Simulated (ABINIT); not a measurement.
# Ni (Fm-3m) in ABINIT: settings compared

The runs below take Ni through single point, with WC, PBE.

Program: ABINIT 10.8.3 (patched build). These are calculated values, not measurements. Logs are shortened: lines on timing, memory, paths and dates and some standing lists are left out, and cuts for length are marked. The log counts tension as positive stress, the text compression.

### Step 1. Starting point

Symmetry: Fm-3m, No. 225, cubic system. Conventional cell: a = 3.475 Å, b = 3.475 Å, c = 3.475 Å, α = 90.00°, β = 90.00°, γ = 90.00°. Ni (site symmetry m-3m) has 12 Ni at 2.46 Å as nearest neighbours.

### Step 2. Single point, WC, collinear spin, ferromagnetic start

The input, run.abi:

```
# Pseudopotentials
pp_dirpath "./"
pseudos "Ni.GGA_PBE-JTH.xml"

# Structure
acell 2.4572992075 2.4572992075 2.4572992075 Angstrom
rprim
     0.0000000000     0.7071067812     0.7071067812
     0.7071067812     0.0000000000     0.7071067812
     0.7071067812     0.7071067812     0.0000000000
ntypat 1
znucl 28
natom 1
typat 1
xred
     0.0000000000     0.0000000000     0.0000000000

# Plane-wave basis
ecut 1333.357926 eV
pawecutdg 73.5
pawxcdev 0

# k points
kptopt 1
ngkpt 13 13 13
nshiftk 1
shiftk 0.0 0.0 0.0

# Exchange and correlation
ixc 23

# Bands and occupations
nband 14
occopt 3
tsmear 0.05 eV

# Spin
nsppol 2
spinat
     0.0000000000     0.0000000000     1.0000000000

# SCF cycle
nstep 100
tolvrs 1.0e-9

# Output
iomode 3
prtwf 0
prtden 0
prteig 0
prtebands 0
```

Potentials or basis: JTH PAW PBE v2.0.

Started as:

```sh
$ abinit run.abi > log 2>&1
```

run.abo:

```text
.Version 10.8.3 of ABINIT
 Symmetries : space group Fm -3 m (#225); Bravais cF (face-center cubic)
================================================================================
 Values of the parameters that define the memory need of the present run
     intxc =       0    ionmov =       0      iscf =      17    lmnmax =      18
     lnmax =       6     mgfft =      30  mpssoang =       3    mqgrid =    3001
     natom =       1  nloc_mem =       2    nspden =       2   nspinor =       1
    nsppol =       2      nsym =      48    n1xccc =       1    ntypat =       1
    occopt =       3   xclevel =       2
       mpw =        1185          nfft =       27000          nkpt =          84
 PAW method is used; the additional fine FFT grid is defined by:
   mgfftf=        36    nfftf =     46656
================================================================================
================================================================================

--------------------------------------------------------------------------------
------------- Echo of variables that govern the present computation ------------
--------------------------------------------------------------------------------
 -outvars: echo values of preprocessed input variables --------
            acell      4.6436225116E+00  4.6436225116E+00  4.6436225116E+00 Bohr
              amu      5.86900000E+01
             ecut      4.90000000E+01 Hartree
                       outvar_i_n : Printing only first  50 k-points.
              ixc          23
                       outvar_i_n : Printing only first  50 k-points.
         kptrlatt       13    0    0      0   13    0      0    0   13
          kptrlen      6.03670927E+01
            natom           1
            nband          14
            ngfft          30      30      30
          ngfftdg          36      36      36
             nkpt          84
           nspden           2
           nsppol           2
            nstep         100
             nsym          48
           ntypat           1
                       prtocc : prtvol=0, do not print more k-points.
                       1.000000  1.000000  1.000000  1.000000  1.000000  1.000000
                       1.000000  1.000000  1.000000  0.000000  0.000000  0.000000
                       0.000000  0.000000
                       1.000000  1.000000  1.000000  1.000000  1.000000  1.000000
                       1.000000  1.000000  1.000000  0.000000  0.000000  0.000000
                       0.000000  0.000000
                       1.000000  1.000000  1.000000  1.000000  1.000000  1.000000
                       1.000000  1.000000  1.000000  0.000000  0.000000  0.000000
                       0.000000  0.000000
                       1.000000  1.000000  1.000000  1.000000  1.000000  1.000000
                       1.000000  1.000000  1.000000  0.000000  0.000000  0.000000
                       0.000000  0.000000
                       1.000000  1.000000  1.000000  1.000000  1.000000  1.000000
                       1.000000  1.000000  1.000000  0.000000  0.000000  0.000000
                       0.000000  0.000000
                       1.000000  1.000000  1.000000  1.000000  1.000000  1.000000
                       1.000000  1.000000  1.000000  0.000000  0.000000  0.000000
[... 118 lines left out ...]
                       1.000000  1.000000  1.000000  1.000000  1.000000  1.000000
                       1.000000  1.000000  1.000000  0.000000  0.000000  0.000000
                       0.000000  0.000000
                       1.000000  1.000000  1.000000  1.000000  1.000000  1.000000
                       1.000000  1.000000  1.000000  0.000000  0.000000  0.000000
                       0.000000  0.000000
                       1.000000  1.000000  1.000000  1.000000  1.000000  1.000000
                       1.000000  1.000000  1.000000  0.000000  0.000000  0.000000
                       0.000000  0.000000
                       1.000000  1.000000  1.000000  1.000000  1.000000  1.000000
                       1.000000  1.000000  1.000000  0.000000  0.000000  0.000000
                       0.000000  0.000000
                       1.000000  1.000000  1.000000  1.000000  1.000000  1.000000
                       1.000000  1.000000  1.000000  0.000000  0.000000  0.000000
                       0.000000  0.000000
                       prtocc : prtvol=0, do not print more k-points.
           occopt           3
        pawecutdg      7.35000000E+01 Hartree
         pawxcdev           0
           prtden           0
        prtebands           0
           prteig           0
            prtwf           0
            rprim      0.0000000000E+00  7.0710678120E-01  7.0710678120E-01
                       7.0710678120E-01  0.0000000000E+00  7.0710678120E-01
                       7.0710678120E-01  7.0710678120E-01  0.0000000000E+00
          spgroup         225
           spinat      0.0000000000E+00  0.0000000000E+00  1.0000000000E+00
           tolvrs      1.00000000E-09
           tsmear      1.83746611E-03 Hartree
            typat      1
           useylm           1
                       outvars : Printing only first  50 k-points.
[... 84 lines left out ...]
- [  0.0000000,   3.2835370,   3.2835370, ]
- [  3.2835370,   0.0000000,   3.2835370, ]
- [  3.2835370,   3.2835370,   0.0000000, ]
lattice_lengths: [   4.64362,    4.64362,    4.64362, ]
lattice_angles: [ 60.000,  60.000,  60.000, ] # degrees, (23, 13, 12)
lattice_volume:   7.0803663E+01
convergence: {deltae: -3.922E-12, res2:  1.769E-10, residm:  3.564E-05, diffor: null, }
etotal    :  -1.70891034E+02
entropy   :   0.00000000E+00
fermie    :   4.38274236E-01
cartesian_stress_tensor: # hartree/bohr^3
- [  2.41239309E-05,   0.00000000E+00,   0.00000000E+00, ]
- [  0.00000000E+00,   2.41239309E-05,   0.00000000E+00, ]
- [  0.00000000E+00,   0.00000000E+00,   2.41239309E-05, ]
pressure_GPa:  -7.0975E-01
xred      :
- [  0.0000E+00,   0.0000E+00,   0.0000E+00, Ni]
cartesian_forces: # hartree/bohr
- [ -0.00000000E+00,  -0.00000000E+00,  -0.00000000E+00, ]
force_length_stats: {min:   0.00000000E+00, max:   0.00000000E+00, mean:   0.00000000E+00, }
...

 Integrated electronic and magnetization densities in atomic spheres:
 ------------------------------------------------------------------------------------------------------------
 Radius=ratsph(iatom), smearing ratsm=  0.0000. Diff(up-dn)=approximate z local magnetic moment.
    Atom    Radius    up_density   dn_density  Total(up+dn)  Diff(up-dn)
    1 Ni   1.81432     8.253206     7.592275     15.845481     0.660931
 ------------------------------------------------------------------------------------------------------------
  Sum:                 8.253206     7.592275     15.845481     0.660931
 Total magnetization (from the atomic spheres):                0.660931
 Total magnetization (exact up - dn):                          0.626699

================================================================================

 ----iterations are completed or convergence reached----

 Mean square residual over all n,k,spin=   21.875E-09; max=  35.645E-06
 reduced coordinates (array xred) for    1 atoms
       0.000000000000      0.000000000000      0.000000000000
 rms dE/dt=  0.0000E+00; max dE/dt=  0.0000E+00; dE/dt below (all hartree)
    1       0.000000000000      0.000000000000      0.000000000000

 cartesian coordinates (angstrom) at end:
    1      0.00000000000000     0.00000000000000     0.00000000000000

 cartesian forces (hartree/bohr) at end:
    1     -0.00000000000000    -0.00000000000000    -0.00000000000000
 frms,max,avg= 0.0000000E+00 0.0000000E+00   0.000E+00  0.000E+00  0.000E+00 h/b

 cartesian forces (eV/Angstrom) at end:
    1     -0.00000000000000    -0.00000000000000    -0.00000000000000
 frms,max,avg= 0.0000000E+00 0.0000000E+00   0.000E+00  0.000E+00  0.000E+00 e/A
 length scales=  4.643622511585  4.643622511585  4.643622511585 bohr
              =  2.457299207500  2.457299207500  2.457299207500 angstroms
 Fermi (or HOMO) energy (hartree) =   0.43827   Average Vxc (hartree)=  -0.50192
 Magnetization (Bohr magneton)=  6.26698726E-01
 Total spin up =  9.31334936E+00   Total spin down =  8.68665064E+00
 Eigenvalues (hartree) for nkpt=  84  k points, SPIN UP:
 kpt#   1, nband= 14, wtk=  0.00046, kpt=  0.0000  0.0000  0.0000 (reduced coord)
  -3.36498   -1.90876   -1.90876   -1.90876    0.09168    0.34477    0.34477    0.34477
   0.39086    0.39086    1.31440    1.46641    1.46641    1.46641
      occupation numbers for kpt#   1
   1.00000    1.00000    1.00000    1.00000    1.00000    1.00000    1.00000    1.00000
   1.00000    1.00000    0.00000    0.00000    0.00000    0.00000
 prteigrs : prtvol=0 or 1, do not print more k-points.

 Eigenvalues (hartree) for nkpt=  84  k points, SPIN DOWN:
 kpt#   1, nband= 14, wtk=  0.00046, kpt=  0.0000  0.0000  0.0000 (reduced coord)
  -3.33487   -1.87940   -1.87940   -1.87940    0.09184    0.37160    0.37160    0.37160
   0.41243    0.41243    1.31053    1.46705    1.46705    1.46705
      occupation numbers for kpt#   1
   1.00000    1.00000    1.00000    1.00000    1.00000    1.00000    1.00000    1.00000
   1.00000    1.00000    0.00000    0.00000    0.00000    0.00000
 prteigrs : prtvol=0 or 1, do not print more k-points.

--- !EnergyTerms
iteration_state     : {dtset: 1, }
comment             : Components of total free energy in Hartree
kinetic             :  2.89311640621714E+01
hartree             :  3.91732350187381E+01
xc                  : -6.63747436354484E+00
Ewald energy        : -1.13101765475609E+02
psp_core            :  5.59096075346488E+00
local_psp           : -1.18973796604145E+02
PAW spherical_terms : -5.87289819357715E+00
internal            : -1.70890574802502E+02
'-kT*entropy'       : -4.66575935578331E-04
total_energy        : -1.70891041378438E+02
total_energy_eV     : -4.65018213292659E+03
...

--- !EnergyTermsDC
iteration_state     : {dtset: 1, }
comment             : '"Double-counting" decomposition of free energy'
band_energy         : -1.46012014543686E+01
Ewald energy        : -1.13101765475609E+02
psp_core            :  5.59096075346488E+00
xc_dc               : -3.71395329899481E+01
PAW spherical_terms : -1.16390287083274E+01
internal            : -1.70890567874789E+02
'-kT*entropy'       : -4.66575935578331E-04
total_energy_dc     : -1.70891034450724E+02
total_energy_dc_eV  : -4.65018194441390E+03
...

--- !EnergyTermsWithPAWCore
iteration_state     : {dtset: 1, }
comment             : 'Components of total free energy, including PAW core contributions'
Total energy        : -1.52038365206708E+03
Total energy DC     : -1.52038364513937E+03
Total energy (eV)   : -4.13717467984725E+04
Total energy DC (eV): -4.13717466099598E+04
...

 Cartesian components of stress tensor (hartree/bohr^3)
  sigma(1 1)=  2.41239309E-05  sigma(3 2)=  0.00000000E+00
  sigma(2 2)=  2.41239309E-05  sigma(3 1)=  0.00000000E+00
  sigma(3 3)=  2.41239309E-05  sigma(2 1)=  0.00000000E+00

-Cartesian components of stress tensor (GPa)         [Pressure= -7.0975E-01 GPa]
- sigma(1 1)=  7.09750552E-01  sigma(3 2)=  0.00000000E+00
- sigma(2 2)=  7.09750552E-01  sigma(3 1)=  0.00000000E+00
- sigma(3 3)=  7.09750552E-01  sigma(2 1)=  0.00000000E+00

== END DATASET(S) ==============================================================
================================================================================

 -outvars: echo values of variables after computation  --------
            acell      4.6436225116E+00  4.6436225116E+00  4.6436225116E+00 Bohr
           etotal     -1.7089103445E+02
            fcart     -0.0000000000E+00 -0.0000000000E+00 -0.0000000000E+00
            rprim      0.0000000000E+00  7.0710678120E-01  7.0710678120E-01
                       7.0710678120E-01  0.0000000000E+00  7.0710678120E-01
                       7.0710678120E-01  7.0710678120E-01  0.0000000000E+00
           strten      2.4123930929E-05  2.4123930929E-05  2.4123930929E-05
                       0.0000000000E+00  0.0000000000E+00  0.0000000000E+00
 Calculation completed.
```

Run time: 73 s. Hardware: 1 thread of Intel Xeon Platinum 8488C (Sapphire Rapids), shared host; peak memory 0.17 GiB.

What came out:

```
Free energy                                           : -4650.1819 eV
Pressure                                              : -0.7 GPa
Band gap on the k mesh                                : none (metal or under the smearing width)
Net moment                                            : 0.63 μB per cell
Site moments                                          : Ni +0.66 μB
Valence electrons inside the program's atomic spheres : Ni 15.85 (radii [0.9601] Å)
```

Levels at points of the mesh, in eV from the Fermi level:
Spin up:
```tsv
k point	band 6	band 7	band 8	band 9	band 10	band 11	band 12	band 13
(0.00, 0.00, 0.00)	-2.54	-2.54	-2.54	-1.29	-1.29	23.84	27.98	27.98
```
Spin down:
| k point | band 5 | band 6 | band 7 | band 8 | band 9 | band 10 | band 11 | band 12 | band 13 | band 14 |
| --- | --- | --- | --- | --- | --- | --- | --- | --- | --- | --- |
| (0.00, 0.00, 0.00) | -9.43 | -1.81 | -1.81 | -1.81 | -0.70 | -0.70 | 23.74 | 27.99 | 27.99 | 27.99 |

Caveat: the PAW data sets were made with another functional, which shifts forces and pressure a little.

### Step 3. Single point, PBE

run.abi, as its differences from that of step 2:

```diff
@@ -18,4 +18,4 @@
 # Plane-wave basis
-ecut 1333.357926 eV
-pawecutdg 73.5
+ecut 1115.666836 eV
+pawecutdg 63.0
 pawxcdev 0
@@ -24,3 +24,3 @@
 kptopt 1
-ngkpt 13 13 13
+ngkpt 8 8 8
 nshiftk 1
@@ -29,13 +29,8 @@
 # Exchange and correlation
-ixc 23
+ixc 11
 
 # Bands and occupations
-nband 14
+nband 13
 occopt 3
 tsmear 0.05 eV
-
-# Spin
-nsppol 2
-spinat
-     0.0000000000     0.0000000000     1.0000000000
```

Potentials or basis: JTH PAW PBE v2.0.

Started as:

```sh
$ abinit run.abi > log 2>&1
```

run.abo:

```text
.Version 10.8.3 of ABINIT
 Symmetries : space group Fm -3 m (#225); Bravais cF (face-center cubic)
================================================================================
 Values of the parameters that define the memory need of the present run
     intxc =       0    ionmov =       0      iscf =      17    lmnmax =      18
     lnmax =       6     mgfft =      30  mpssoang =       3    mqgrid =    3001
     natom =       1  nloc_mem =       2    nspden =       1   nspinor =       1
    nsppol =       1      nsym =      48    n1xccc =       1    ntypat =       1
    occopt =       3   xclevel =       2
       mpw =         905          nfft =       27000          nkpt =          29
 PAW method is used; the additional fine FFT grid is defined by:
   mgfftf=        36    nfftf =     46656
================================================================================
================================================================================

--------------------------------------------------------------------------------
------------- Echo of variables that govern the present computation ------------
--------------------------------------------------------------------------------
 -outvars: echo values of preprocessed input variables --------
            acell      4.6436225116E+00  4.6436225116E+00  4.6436225116E+00 Bohr
              amu      5.86900000E+01
             ecut      4.10000000E+01 Hartree
              ixc          11
         kptrlatt        8    0    0      0    8    0      0    0    8
          kptrlen      3.71489801E+01
            natom           1
            nband          13
            ngfft          30      30      30
          ngfftdg          36      36      36
             nkpt          29
            nstep         100
[... 184 lines left out ...]
band_energy         : -1.45010510103249E+01
Ewald energy        : -1.13101765475609E+02
psp_core            :  5.59096075346530E+00
xc_dc               : -3.72061442186365E+01
PAW spherical_terms : -1.16457977471915E+01
internal            : -1.70863797698297E+02
'-kT*entropy'       : -1.16176973942318E-03
total_energy_dc     : -1.70864959468036E+02
total_energy_dc_eV  : -4.64947240798863E+03
...

--- !EnergyTermsWithPAWCore
iteration_state     : {dtset: 1, }
comment             : 'Components of total free energy, including PAW core contributions'
Total energy        : -1.52079250646787E+03
Total energy DC     : -1.52079250461018E+03
Total energy (eV)   : -4.13828722934908E+04
Total energy DC (eV): -4.13828722429404E+04
...

 Cartesian components of stress tensor (hartree/bohr^3)
  sigma(1 1)= -2.74474369E-04  sigma(3 2)=  0.00000000E+00
  sigma(2 2)= -2.74474369E-04  sigma(3 1)=  0.00000000E+00
  sigma(3 3)= -2.74474369E-04  sigma(2 1)=  0.00000000E+00

-Cartesian components of stress tensor (GPa)         [Pressure=  8.0753E+00 GPa]
- sigma(1 1)= -8.07531473E+00  sigma(3 2)=  0.00000000E+00
- sigma(2 2)= -8.07531473E+00  sigma(3 1)=  0.00000000E+00
- sigma(3 3)= -8.07531473E+00  sigma(2 1)=  0.00000000E+00

== END DATASET(S) ==============================================================
================================================================================

 -outvars: echo values of variables after computation  --------
            acell      4.6436225116E+00  4.6436225116E+00  4.6436225116E+00 Bohr
           etotal     -1.7086495947E+02
            fcart     -0.0000000000E+00 -0.0000000000E+00 -0.0000000000E+00
            rprim      0.0000000000E+00  7.0710678120E-01  7.0710678120E-01
                       7.0710678120E-01  0.0000000000E+00  7.0710678120E-01
                       7.0710678120E-01  7.0710678120E-01  0.0000000000E+00
           strten     -2.7447436870E-04 -2.7447436870E-04 -2.7447436870E-04
                       0.0000000000E+00  0.0000000000E+00  0.0000000000E+00
 Calculation completed.
```

Wall time 10 s (1 thread of Arm Neoverse V2, shared host); peak memory 0.09 GiB.

Results:

```yaml
Free_energy: -4649.4724 eV
Pressure: 8.1 GPa
Band_gap_on_the_k_mesh: none (metal or under the smearing width)
Valence_electrons_inside_the_program's_atomic_spheres: Ni 15.85 (radii [0.9601] Å)
```

Levels at points of the mesh, in eV from the Fermi level:
```
           k point  band 5  band 6  band 7  band 8  band 9  band 10  band 11  band 12  band 13
(0.00, 0.00, 0.00)   -9.22   -1.97   -1.97   -1.97   -0.81    -0.81    23.94    28.21    28.21
(0.50, 0.00, 0.00)   -4.70   -2.03   -2.03   -0.26   -0.02    -0.02     6.27    22.45    25.43
(0.50, 0.50, 0.00)   -4.56   -3.93   -0.03    0.18    0.18     2.58     9.79    15.27    15.27
```

Caveat: the k mesh is coarse (spacing up to 0.39 Å⁻¹), so the values aren't converged; the run has no spin polarisation.
